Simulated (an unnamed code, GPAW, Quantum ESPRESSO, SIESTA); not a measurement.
SbAs: 5 runs at one level of theory

```
Sb As
1.0
     2.03271    1.17359    3.71659
    -2.03271    1.17359    3.71659
     0.00000   -2.34718    3.71659
Sb As
1 1
Direct
  0.77090 0.77090 0.77090
  0.22910 0.22910 0.22910
```

The cell is a database's computed one, not the measured one.

Alike in all runs: task band structure; functional LDA; k mesh 8 × 8 × 8; occupations fermi-dirac, width 0.05 eV; no spin polarisation; no spin-orbit coupling. LDA stands for any of its common fits. Pressure is positive in compression and, in plane waves, holds the error of the finite cutoff.

```json
{"program and potentials": "SIESTA, files PseudoDojo sr-lda-0.4.1-standard, DZP (energy shift 0.003 Ry; two zetas on semicore shells)", "plane-wave cutoff (eV)": "-", "notes": "atomic basis; 15 valence electrons an atom on average", "pressure (GPa)": "-1.91"}
{"program and potentials": "Quantum ESPRESSO, GBRV 1.5 LDA", "plane-wave cutoff (eV)": "612", "notes": "10 valence electrons an atom on average", "pressure (GPa)": "-2.98"}
{"program and potentials": "Quantum ESPRESSO, PseudoDojo 0.4.1 SR LDA standard", "plane-wave cutoff (eV)": "1143", "notes": "15 valence electrons an atom on average", "pressure (GPa)": "-3.01"}
{"program and potentials": "GPAW, the program's PAW data sets (release 1.2.1) made for this functional", "plane-wave cutoff (eV)": "600", "notes": "10 valence electrons an atom on average", "pressure (GPa)": "-3.22"}
{"program and potentials": "unnamed code, all-electron LAPW, scalar-relativistic", "plane-wave cutoff (eV)": "-", "notes": "-", "pressure (GPa)": "-3.03"}
```

Force on atom 2 (As), eV/Å:

```tsv
program and potentials	x	y	z
SIESTA, files PseudoDojo sr-lda-0.4.1-standard, DZP (energy shift 0.003 Ry; two zetas on semicore shells)	0.000	0.000	0.336
Quantum ESPRESSO, GBRV 1.5 LDA	0.000	0.000	0.033
```

The pressure spans -3.22 (GPAW, the program's PAW data sets (release 1.2.1) made for this functional) to -1.91 GPa (SIESTA, files PseudoDojo sr-lda-0.4.1-standard, DZP (energy shift 0.003 Ry; two zetas on semicore shells)), with all-electron results at -3.03. Rows in atomic bases carry the error of their basis and grid, which can be large.

The functional is the same throughout but for its coding, so the spread measures potentials, basis and numerics; runs on potential files found faulty are left out.

Wall time with 2 atoms in the input: LDA band structure in the unnamed code, 26 s on one thread. The hosts were shared, and the unnamed code was a development build. Quantum ESPRESSO was version 7.5.
